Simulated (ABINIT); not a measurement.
Here is an ABINIT 10.8.3 (patched build) calculation.

Contents of run.abi:

```
# Datasets: ground state, then fixed potential
ndtset 2

# Pseudopotentials
pp_dirpath "./"
pseudos "S.upf, Li.upf"

# Structure
acell 7.6018588769 7.6018588769 7.6018588769
rprim
     0.0000000000     0.7071067812     0.7071067812
     0.7071067812     0.0000000000     0.7071067812
     0.7071067812     0.7071067812     0.0000000000
ntypat 2
znucl 16 3
natom 3
typat 1 2 2
xred
     0.0000000000     0.0000000000     0.0000000000
     0.7500000000     0.7500000000     0.7500000000
     0.2500000000     0.2500000000     0.2500000000

# Plane-wave basis
ecut 37.0

# Exchange and correlation
ixc 11

# Bands and occupations
occopt 3
tsmear 0.00183747

# SCF cycle
nstep 100

# Output
iomode 3
prtwf 0
prteig 0
prtebands 0
enunit 1
prtden1 1

# Dataset 1
kptopt1 1
ngkpt1 8 8 8
nshiftk1 1
shiftk1 0.0 0.0 0.0
nband1 10
tolvrs1 1.0e-10

# Dataset 2: bands along G-X-W-K-G-L-U-W-L-K
iscf2 -2
getden2 1
nband2 14
nbdbuf2 2
tolwfr2 1.0e-12
kptopt2 -9
ndivsm2 5
prteig2 1
kptbounds2
     0.0000000000     0.0000000000     0.0000000000
     0.5000000000     0.0000000000     0.5000000000
     0.5000000000     0.2500000000     0.7500000000
     0.3750000000     0.3750000000     0.7500000000
     0.0000000000     0.0000000000     0.0000000000
     0.5000000000     0.5000000000     0.5000000000
     0.6250000000     0.2500000000     0.6250000000
     0.5000000000     0.2500000000     0.7500000000
     0.5000000000     0.5000000000     0.5000000000
     0.3750000000     0.3750000000     0.7500000000
```

Potentials or basis: PseudoDojo NC SR PBE v0.5 standard.

The run is started by

```bash
$ abinit run.abi > log 2>&1
```

Q: Estimate the band gap on the k mesh.

A: 3.39 eV, indirect (least direct gap 4.29 eV).

Q: What does it give for the band gap along the path?

A: 3.39 eV, indirect (least direct gap 4.29 eV).

Q: Estimate the pressure.

A: 0.4 GPa.

Levels at the corners of the path, in eV from the valence-band top:
| point | band 3 | band 4 | band 5 | band 6 | band 7 | band 8 | band 9 | band 10 |
| --- | --- | --- | --- | --- | --- | --- | --- | --- |
| Γ | -11.04 | 0.00 | 0.00 | 0.00 | 4.29 | 6.23 | 6.23 | 6.23 |
| X | -10.47 | -2.17 | -1.43 | -1.43 | 3.39 | 7.08 | 11.13 | 11.13 |
| W | -10.46 | -1.83 | -1.83 | -1.77 | 5.48 | 7.31 | 8.88 | 8.88 |
| K | -10.48 | -2.08 | -1.98 | -1.15 | 4.59 | 8.04 | 9.50 | 9.58 |
| Γ | -11.04 | 0.00 | 0.00 | 0.00 | 4.29 | 6.23 | 6.23 | 6.23 |
| L | -10.60 | -2.89 | -0.51 | -0.51 | 6.12 | 6.57 | 6.57 | 8.44 |
| U | -10.48 | -2.08 | -1.98 | -1.15 | 4.59 | 8.04 | 9.50 | 9.58 |
| W | -10.46 | -1.83 | -1.83 | -1.77 | 5.48 | 7.31 | 8.88 | 8.88 |
| L | -10.60 | -2.89 | -0.51 | -0.51 | 6.12 | 6.57 | 6.57 | 8.44 |
| K | -10.48 | -2.08 | -1.98 | -1.15 | 4.59 | 8.04 | 9.50 | 9.58 |

The PBE band structure behind this (3 atoms in its input) took 81 s on one thread of Arm Neoverse V2. The host was shared with other jobs.
